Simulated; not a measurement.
# ScCu: frozen-core PAW against all-electron methods

```yaml
crystal:
  lattice:
    - [3.24087, 0.00000, 0.00000]
    - [0.00000, 3.24087, 0.00000]
    - [0.00000, 0.00000, 3.24087]
  atoms:
    - { symbol: Sc, position: [0.50000, 0.50000, 0.50000] }
    - { symbol: Cu, position: [0.00000, 0.00000, 0.00000] }
```

Atoms are numbered in the order listed.

Structure from Materials Project entry mp-1169 (possibly hypothetical), not relaxed further.

Levels of theory: DFT, LDA, PAW with the program's default frozen-core files, scalar-relativistic; DFT, LDA, all-electron LAPW, scalar-relativistic.

For PAW: a Γ-centred 13×13×13 k mesh, Fermi–Dirac smearing of 0.05 eV, cutoff 420 eV, no spin polarisation; the PAW files were made with PBE, and the program remakes their frozen cores for this functional. LAPW targets a basis error of 1 meV/atom. The runs share mesh, smearing and spin set-up. Plane-wave (PAW) pressures include the program's estimate of the Pulay term.

Stress and pressure are positive in compression.

Levels count from the Fermi level.

| quantity | PAW | LAPW |
| --- | --- | --- |
| pressure (GPa) | -6.47 | -6.46 |
| highest filled level at R (eV) | -1.456 | -1.457 |
| lowest empty level at R (eV) | 3.042 | 3.040 |
| highest filled level at X (eV) | -2.083 | -2.083 |
| lowest empty level at X (eV) | 0.270 | 0.269 |

PAW's pressure differs from the LAPW value by about 0.01 GPa or less.

Run times: of two timed runs behind this (inputs of 2 atoms), the shorter needed 4.4 s of wall time and the longer 15 s, on one thread (processor not recorded). The program was a development build.
